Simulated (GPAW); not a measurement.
The system is MgTe.

```
CELL_PARAMETERS angstrom
0.00000 3.23200 3.23200
3.23200 0.00000 3.23200
3.23200 3.23200 0.00000
ATOMIC_POSITIONS crystal
Te 0.25000 0.25000 0.25000
Mg 0.00000 0.00000 0.00000
```

The cell comes from a database or a generator and needn't be the stable form of this composition.

```yaml
Program: GPAW 26.7.0
Task: relaxation of cell and atoms
Functional: RPBE
Potentials_or_basis: the program's PAW data sets (release 1.2.1) made for this functional
Cutoff: 800 eV
Basis: pw
k_mesh: 7 × 7 × 7
Occupations: fermi-dirac, width 0.05 eV
Spin: no spin polarisation
```

At the start: pressure 1.9 GPa; volume 33.76 Å³/atom.

Where does the relaxation end?

Over 3 steps the energy falls by 10.3 meV/atom and the volume is 35.52 Å³/atom (+5.2 %); space group F-43m (No. 216, to 0.05 Å).

Step by step:
```
step  energy change (eV)  largest force (eV/Å)  pressure (GPa)  volume (Å³)
   1              0.0000                0.0000            1.88        67.52
   2             -0.0061                0.0000            1.55        68.10
   3             -0.0206                0.0000            0.08        71.04
```

Final structure:
```
Te Mg
1.0
     0.00000    3.28711    3.28711
     3.28711    0.00000    3.28711
     3.28711    3.28711    0.00000
Te Mg
1 1
Direct
  0.25000 0.25000 0.25000
  0.00000 0.00000 0.00000
```

Caveat: the real-space grid changes only in steps as the cell moves.

The RPBE cell relaxation behind this (2 atoms in its input) took 59 s of wall time on one thread of Arm Neoverse V1. The host was shared with other jobs.
